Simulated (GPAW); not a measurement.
TlBr:

```
Tl Br
1.0
     3.98000    0.00000    0.00000
     0.00000    3.98000    0.00000
     0.00000    0.00000    3.98000
Tl Br
1 1
Cartesian
  0.0000 0.0000 0.0000
  1.9900 1.9900 1.9900
```

Base run:

```yaml
Program: GPAW 26.7.0
Functional: LDA
Potentials_or_basis: the program's PAW data sets (release 1.2.1) made for this functional
Cutoff: 600 eV
Basis: pw
k_mesh: 6 × 6 × 6
Occupations: fermi-dirac, width 0.05 eV
Spin: spin-orbit coupling, no magnetisation
```

Its results: band gap on the k mesh 0.89 eV, indirect (least direct gap 1.40 eV); pressure -2.8 GPa.

Problem. The run is repeated on the same cell with these changes: potentials or basis from the program's PAW data sets (release 1.2.1) made for this functional to JTH PAW 2.0, LDA; spin from spin-orbit coupling, no magnetisation to no spin polarisation. What comes out?

Solution. Band gap on the k mesh 1.67 eV, direct; pressure -2.7 GPa.

Spin-orbit coupling splits the band edges, which narrows the gap.

Caveats: spin-orbit coupling was added after a scalar SCF, so levels and gaps hold it while energy, forces, pressure and moments don't (some runs); this program's spin-orbit splittings come out too wide for heavy elements (some runs); the program truncates these outside data sets (some runs); spin-orbit coupling is left out, which as a rule narrows the gap of such compounds by several tenths of an eV (some runs).

Run times: of two timed runs behind this (LDA band structure; inputs of 2 atoms), the shorter took 41 s of wall time and the longer 54 s, on one thread of Intel Xeon at 2.6 GHz (Ice Lake). The hosts were shared with other jobs, which can slow a run.
